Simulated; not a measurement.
# GdTl3: reading a single point

```
Gd Tl
1.0
     4.66507    0.00000    0.00000
     0.00000    4.66507    0.00000
     0.00000    0.00000    4.66507
Gd Tl
1 3
Direct
  0.00000 0.00000 0.00000
  0.00000 0.50000 0.50000
  0.50000 0.00000 0.50000
  0.50000 0.50000 0.00000
```

The numbers come from plane-wave PAW DFT: PBE, no spin polarisation, 420 eV, 4×4×4 Γ-centred k points, cold occupations (width 0.2823 eV). Nothing was relaxed.

Q: How is the charge shared?

A: Bader charges in e: Gd +1.19, Tl -0.40. In the mean Gd gives up most and Tl takes most.

Q: What happens at the Fermi level?

A: It is a metal, with about 26 states/eV a cell as the mean within 0.25 eV of the Fermi level, mostly Gd f (93 %).

Q: Are the atoms at rest?

A: The forces vanish by the symmetry of the sites.

Q: What do density and ELF say about some of the short contacts?

A: Gd–Tl at 3.30 Å: least valence density 0.14 e/Å³ and ELF 0.13 there. Tl–Tl at 3.30 Å: least valence density 0.16 e/Å³ and ELF 0.22 there. These are pseudo-fields; inside the PAW spheres they differ from the all-electron ones.

Q: Is the cell too large or too small?

A: The pressure is 4.8 GPa (compression positive), so with the atoms held at these fractions the cell would first expand.

Origin: a database entry at a rescaled volume. Caveats: no spin polarisation, so a magnetic state may lie lower; open f shell without moments; the k mesh is coarse if the cell is a metal; wide smearing.

Run time: the run behind this (4 atoms in its input) took 19 s (wall time) on one thread (processor not recorded). The program was a development build.
